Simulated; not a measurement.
Which YAML input does this script hand to the engine? (the Python package of the program (0.2.0))

Script `scf.py`:
```python
"""SCF run for OsO2."""

from pathlib import Path
import json

import dft as az
import numpy as np
import pandas as pd

vectors = np.array([
    [4.5003, 0.0, 0.0],
    [0.0, 4.5003, 0.0],
    [0.0, 0.0, 3.1839],
])
oso2 = (
    az.Lattice.of(vectors)
    .atom("Os", (0.0, 0.0, 0.0))
    .atom("Os", (0.5, 0.5, 0.5))
    .atom("O", (0.3081, 0.3081, 0.0))
    .atom("O", (0.1919, 0.8081, 0.5))
    .atom("O", (0.6919, 0.6919, 0.0))
    .atom("O", (0.8081, 0.1919, 0.5))
)

# settings of the run
model = (
    oso2.calculation()
    .kpoints(spacing=0.26)
    .occupations(az.OccupationsMethod.GAUSSIAN, width=0.15)
    .density()
    .potential()
    .electron_localization_function()
    .output_files(volumetric_format="npy")
    .forces()
)
outcome = model.run(threads=1)
summary = outcome.report

n_atoms = len(summary["lattice"]["sites"])
print("F =", round(summary["free_energy_ev"], 4), "eV for", n_atoms, "atoms")
print("E(sigma -> 0) =", round(summary["energy_sigma0_ev"], 4), "eV, TS =", round(summary["entropy_ts_ev"], 5), "eV")
print("closed by", summary["closed_by"], "after", summary["n_iterations"], "iterations")

rho = outcome.density()
total = sum(ch.density_e_per_ang3 for ch in rho.channels[:2]) if len(rho.channels) < 3 else rho.channels[0].density_e_per_ang3
print("grid", rho.dims, "electrons", round(float(total.mean() * rho.cell_volume_ang3), 4))
profile = total.mean(axis=(1, 2))
print("planar average along grid axis 0 (e/A^3):")
print(np.array2string(profile[:: max(len(profile) // 16, 1)], precision=4))

keep = ["free_energy_ev", "energy_sigma0_ev", "fermi_energy_ev", "n_iterations", "converged", "magnetization_mub", "n_kpoints"]
with open("oso2.json", "w") as handle:
    json.dump({key: summary[key] for key in keep}, handle, indent=1)

folder = Path(outcome.write_results("fields"))
for name in sorted(p.name for p in folder.glob("*.npy")):
    field = np.load(folder / name)
    print(f"{name:16s} {str(field.shape):16s} min {field.min():10.4f}  mean {field.mean():10.4f}  max {field.max():10.4f}")

v = outcome.potential()
line = v.v_es_ev.mean(axis=(0, 1))
print("planar mean of the electrostatic potential along the third grid axis (eV):")
print(np.round(line[:: max(len(line) // 12, 1)], 3))

# forces, one row an atom
table = pd.DataFrame(summary["forces_ev_ang"], columns=["fx", "fy", "fz"])
table.insert(0, "atom", [site["symbol"] for site in summary["lattice"]["sites"]])
print(table.round(4).to_string())
```

Output of `python scf.py`:
```text
DeckWarning: basis.ecutwfc = 420 eV, auto-derived from the records' recommended cutoffs: set by Os (normal level)
F = -25034.3314 eV for 6 atoms
E(sigma -> 0) = -25034.3149 eV, TS = 0.0329 eV
closed by deck_thresholds after 6 iterations
grid (32, 32, 24) electrons 56.0
planar average along grid axis 0 (e/A^3):
[0.9936 0.92   0.8137 0.8149 0.8569 0.8149 0.8137 0.92   0.9936 0.92
 0.8137 0.8149 0.8569 0.8149 0.8137 0.92  ]
elf.npy          (32, 32, 24)     min     0.0089  mean     0.3194  max     0.8363
rho.npy          (32, 32, 24)     min     0.0310  mean     0.8685  max     7.9822
v_es.npy         (32, 32, 24)     min   -54.5419  mean     6.9431  max    18.7221
v_tot.npy        (32, 32, 24)     min   -84.9485  mean    -5.1831  max    14.3807
planar mean of the electrostatic potential along the third grid axis (eV):
[ 3.041  4.838  8.843 11.236  8.843  4.838  3.041  4.838  8.843 11.236
  8.843  4.838]
  atom     fx     fy   fz
0   Os  0.000 -0.000  0.0
1   Os  0.000  0.000  0.0
2    O -0.029 -0.029  0.0
3    O  0.029 -0.029  0.0
4    O  0.029  0.029  0.0
5    O -0.029  0.029  0.0
```
(Warnings from the package without file and line.)

`input.yaml`:
```yaml
crystal:
  lattice:
    - [4.5003, 0.0, 0.0]
    - [0.0, 4.5003, 0.0]
    - [0.0, 0.0, 3.1839]
  atoms:
    - { symbol: Os, position: [0.0, 0.0, 0.0] }
    - { symbol: Os, position: [0.5, 0.5, 0.5] }
    - { symbol: O, position: [0.3081, 0.3081, 0.0] }
    - { symbol: O, position: [0.1919, 0.8081, 0.5] }
    - { symbol: O, position: [0.6919, 0.6919, 0.0] }
    - { symbol: O, position: [0.8081, 0.1919, 0.5] }
kpoints:
  mp_grid: { kspacing: 0.26 }
scf:
  occupations: { method: gaussian, width: 0.15 }
output:
  write_density: true
  write_potential: true
  volumetric_format: npy
  elf: true
  forces: true
```

The program run on that file:
```console
$ dft run input.yaml --threads 1 --pin off --max-ram 3072MiB --backend cpu --events-out ev --progress --plain --runs-dir out
Engine: dft, aarch64-unknown-linux-gnu
Pseudopotentials: kind: paw
Pseudopotential: Os, paw, valence charge 16, recommended cutoff 420 eV (normal), Os.paw
Pseudopotential: O, paw, valence charge 6, recommended cutoff 420 eV (normal), O.paw
Functional definition: PBE
  parameter kappa = 0.804
  parameter beta = 0.06672455060314922
  exchange = pbe_x(kappa = kappa, mu = beta*pi^2/3)
  correlation = pbe_c(beta = beta)
Crystal: 6 atoms, lattice volume = 64.483 Å³
Basis set: ecut = 420 eV, 1243 PW (Γ), exchange–correlation on 64×64×48 points (8 copies of the dense FFT grid, shifted against one another)
Bands: 34, of which v1, the nominal top of the filled ones, is band 28 counted from 1 (27 counted from 0)
Symmetry: 16 space group operations
Space group: P42/mnm (ITA 136), of the structure as read, at distance tolerance 4.0e-5 Å
k-points: 50 of 288
Non-local potential: Os, projectors of the file, l = 0: 3, l = 1: 2, l = 2: 2, l = 3: 1
Non-local potential: O, projectors of the file, l = 0: 2, l = 1: 2, l = 2: 1
PAW form: soft (Blöchl's): semilocal exchange-correlation on the pseudo side does not see the compensation charge
PAW one-centre angular grid: Os, 590 points (default); XC on 64 Gauss nodes
PAW one-centre angular grid: O, 110 points (default); XC on 64 Gauss nodes
Initial density: superposition of atomic densities (neutral atoms: chi_scale 0, normalization atom), corrected by the library's trained network
Initial wavefunctions: pseudopotential atomic-orbital guess
Functional: x = pbe(κ = 0.804, μ = 0.2195149727645171), c = pbe(β = 0.06672455060314922)
SCF iter   1: F=—  HF=-25034.335183 eV  |F-HF|=—  |Δ(HF+E_count)|=         —  Δρ=1.07e-2  dr2=2.75e-2  ethr=1.77e-3  ⟨swp⟩=5.1  Hψ=6288  notcnv=0
preconditioner: auto → LDOS  [metal: Δε(μ)=0.022 eV  Ē_g=10.788 eV  σ=0.150 eV  W_gap=0.08  n_scr=18 (ndim 8)  ℏωp=29.2 eV  f_vac=0.028  D(μ)=2.72/eV (n_scr^D=18)  β→1.0]
SCF iter   2: F=—  HF=-25034.332372 eV  |F-HF|=—  |Δ(HF+E_count)|=   2.81e-3  Δρ=2.89e-3  dr2=2.14e-3  ethr=4.92e-5  ⟨swp⟩=2.8  Hψ=3564  notcnv=0
SCF iter   3: F=—  HF=-25034.331553 eV  |F-HF|=—  |Δ(HF+E_count)|=   8.19e-4  Δρ=6.09e-4  dr2=1.38e-4  ethr=3.82e-6  ⟨swp⟩=2.1  Hψ=3020  notcnv=0
SCF iter   4: F=—  HF=-25034.331512 eV  |F-HF|=—  |Δ(HF+E_count)|=   4.13e-5  Δρ=1.38e-4  dr2=7.86e-6  ethr=2.46e-7  ⟨swp⟩=2.1  Hψ=2631  notcnv=0
SCF iter   5: F=—  HF=-25034.331389 eV  |F-HF|=—  |Δ(HF+E_count)|=   1.23e-4  Δρ=2.85e-5  dr2=2.82e-7  ethr=1.40e-8  ⟨swp⟩=2.5  Hψ=2905  notcnv=0
SCF iter   6: F=-25034.331389 eV  HF=-25034.331389 eV  |F-HF|=1.66e-9  |Δ(HF+E_count)|=   9.48e-8  Δρ=5.37e-6  dr2=7.73e-9  ethr=1.79e-10  ⟨swp⟩=10.3  Hψ=10648  notcnv=0
SCF 1 converged in 6 iterations: F = -25034.331389 eV  dr2 = 7.73e-9
  greatest PAW one-centre occupation: 1.000 electrons in one spin orbital (limit 2), on the Os atom at site 0 (counted from 0), in its partial waves of l = 0
SCF converged after 6 iterations
Free energy (F): -25034.331389 eV
Harris-Foulkes:  -25034.331389 eV  (|F-HF|=1.66e-9)
Internal energy: -25034.298485 eV  (E = F + TS)
E sigma→0 (E₀):  -25034.314937 eV
Entropy (-TS):   -0.032904 eV (-5.484 meV/atom)
Fermi energy:    14.379367 eV
--- Per-component energies (eV) ---
  E_band       = -406.191140
  E_kinetic    = 1823.326730
  E_local      = -3778.117546  (includes V_loc(G=0)·N_el)
  E_nonlocal   = 189.358820
  E_hartree    = 1429.040952
  E_xc         = -822.967257
  E_vxc        = -937.407402  (∫ρ·V_xc dr)
  E_paw        = -18655.938498  (= ΣΔE_a)
  E_vpaw       = -561.441658  (= ΣTr[D̂ρ^β])
  E_aug_tail   = 0.009758  (compensation charges beyond the density's cutoff)
  E_ewald      = -5219.011445
  E_smearing   = -0.032904  (= −TS)
  E_closure    = 0.000000  (closes the sum)
  Σ components = -25034.331389   (vs F -25034.331389, Δ=0.00e0)
--- Forces (eV/Å), atoms counted from 1 ---
  atom   1  Os     0.00000000    -0.00000000     0.00000000
  atom   2  Os     0.00000000     0.00000000     0.00000000
  atom   3  O     -0.02895219    -0.02895219     0.00000000
  atom   4  O      0.02895219    -0.02895219     0.00000000
  atom   5  O      0.02895219     0.02895219     0.00000000
  atom   6  O     -0.02895219     0.02895219     0.00000000
  max |Σ_I F_I| component: 3.47e-18 eV/Å
--- Band table (eV; the first three rows and the last of 50) ---
  k-point 0: bands = ["-72.3769", "-72.3742", "-32.1212", "-32.1212", "-31.7433", "-31.7186", "-31.6392", "-31.6392", "-6.9002", "-5.7462", "-4.6075", "-4.6075", "4.7428", "5.0467", "6.4898", "6.7343", "6.7343", "9.2095", "9.4340", "9.4340", "10.7019", "11.2408", "11.2408", "11.7715", "12.9101", "13.1068", "13.1068", "13.1186", "13.1863", "16.4765", "16.5366", "18.7088", "19.6610", "19.6610"]
  k-point 1: bands = ["-72.3762", "-72.3737", "-32.1195", "-32.1195", "-31.7649", "-31.7422", "-31.6360", "-31.6360", "-6.7495", "-5.6611", "-4.6951", "-4.6951", "4.9563", "5.2019", "6.6509", "6.8204", "6.8204", "8.7003", "9.5832", "9.5832", "10.0029", "10.7581", "10.7581", "11.5864", "13.1201", "13.3465", "13.3590", "13.5840", "13.5840", "16.3614", "16.7876", "19.1441", "19.2443", "19.2443"]
  k-point 2: bands = ["-72.3746", "-72.3726", "-32.1152", "-32.1152", "-31.8163", "-31.7992", "-31.6282", "-31.6282", "-6.3535", "-5.4756", "-4.8996", "-4.8996", "5.5399", "5.5966", "7.0565", "7.0565", "7.1250", "7.7234", "8.8292", "9.8080", "9.8080", "10.0643", "10.0643", "10.9346", "13.3192", "13.5274", "13.8506", "14.3849", "14.3849", "15.8802", "17.4859", "18.5519", "18.5519", "19.5985"]
  k-point 49: bands = ["-72.3716", "-72.3716", "-32.1102", "-32.1102", "-31.8832", "-31.8832", "-31.6179", "-31.6179", "-5.3495", "-5.3495", "-5.2818", "-5.2818", "6.2676", "6.2676", "6.6010", "6.6010", "7.2368", "7.2368", "8.9758", "8.9758", "10.1295", "10.1295", "11.0589", "11.0589", "13.8309", "13.8309", "13.8429", "13.8429", "14.7313", "14.7313", "17.7574", "17.7574", "18.7552", "18.7552"]
```

Total energies depend on the potentials; only differences at equal settings carry meaning. A total without «per atom» is that of the cell as typed. Spin is left out of this run. Spin-orbit coupling, which matters for elements this heavy, is left out. No functional is typed, so the default, PBE, holds. Grid values close to the nuclei reflect the PAW or pseudopotential construction, not the all-electron fields. The starting cell is as deposited in a crystallographic database; the results hold for this polymorph, which needn't be the stable one. Cost: of the order of 6 core-seconds.

(Lines on the test bed's own set-up are left out of the output.)
